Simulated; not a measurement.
CsSb (P2_12_12_1) from a database structure, relaxed with r2SCAN. The symmetry is P2_12_12_1 (No. 19, orthorhombic); a = 7.450 Å, b = 7.723 Å, c = 13.441 Å in the conventional setting, 48.33 Å³ an atom. Cs has 7 Sb at 3.84–4.43 Å; Cs has 5 Sb at 3.82–3.99 Å; Sb has 2 Sb at 2.87–2.89 Å and 7 Cs at 3.82–4.43 Å; Sb has 2 Sb at 2.87–2.89 Å and 5 Cs at 3.84–4.16 Å.

```
CELL_PARAMETERS angstrom
7.44999 0.00000 0.00000
0.00000 7.72282 0.00000
0.00000 0.00000 13.44056
ATOMIC_POSITIONS crystal
Cs 0.59274 0.89463 0.58365
Cs 0.82510 0.33610 0.71764
Cs 0.40726 0.39463 0.91635
Cs 0.32510 0.16390 0.28236
Cs 0.09274 0.60537 0.41635
Cs 0.90726 0.10537 0.08365
Cs 0.17490 0.83610 0.78236
Cs 0.67490 0.66390 0.21764
Sb 0.58945 0.43385 0.47026
Sb 0.08945 0.06615 0.52974
Sb 0.67601 0.82307 0.88689
Sb 0.41055 0.93385 0.02974
Sb 0.32399 0.32307 0.61311
Sb 0.82399 0.17693 0.38689
Sb 0.91055 0.56615 0.97026
Sb 0.17601 0.67693 0.11311
```

The questions ask for values computed with a plane-wave code on this geometry. No magnetic order and no zero-point or thermal motion.

Q: What gap does r2SCAN give, and where are the band edges?

A: With r2SCAN the gap is 0.81 eV and direct, at Γ.

Q: Estimate the gap with PBE+SOC on 4×4×2.

A: The PBE+SOC gap is direct at Y–Γ (0.96 of the way from Y): 0.54 eV. The gap differs by -0.27 eV from r2SCAN's.

Q: How does the gap change from r2SCAN to HSE06 (2×2×2)?

A: The HSE06 gap is direct at Γ: 1.11 eV. The gap differs by +0.30 eV from r2SCAN's.

Q: How does the gap change from r2SCAN to PBE0 (2×2×2)?

A: PBE0 gives a direct gap of 1.77 eV at Γ. The gap differs by +0.96 eV from r2SCAN's.

Only the levels marked +SOC include spin-orbit coupling.

The meshes of the hybrids are coarse, so their gaps aren't converged to the digits shown.

PBE's own run along the path (0.58 eV) came before the search for the edges and missed one, so it isn't listed.

Cost: 7 timed runs behind this (inputs of 16 atoms) took 25 s to 3.7 min of wall time each (median 72 s), on one NVIDIA H100 GPU, with 2 threads of AMD EPYC 7R13 (Zen 3). Of these: r2SCAN single point, 25 s; PBE band structure, 37 s; PBE relaxation, 72 s; r2SCAN relaxation, 1.9 min; PBE0 single point, 3.5 min; HSE06 single point, 3.7 min. This isn't a like-for-like benchmark. The hosts were shared with other jobs. The program was a development build.
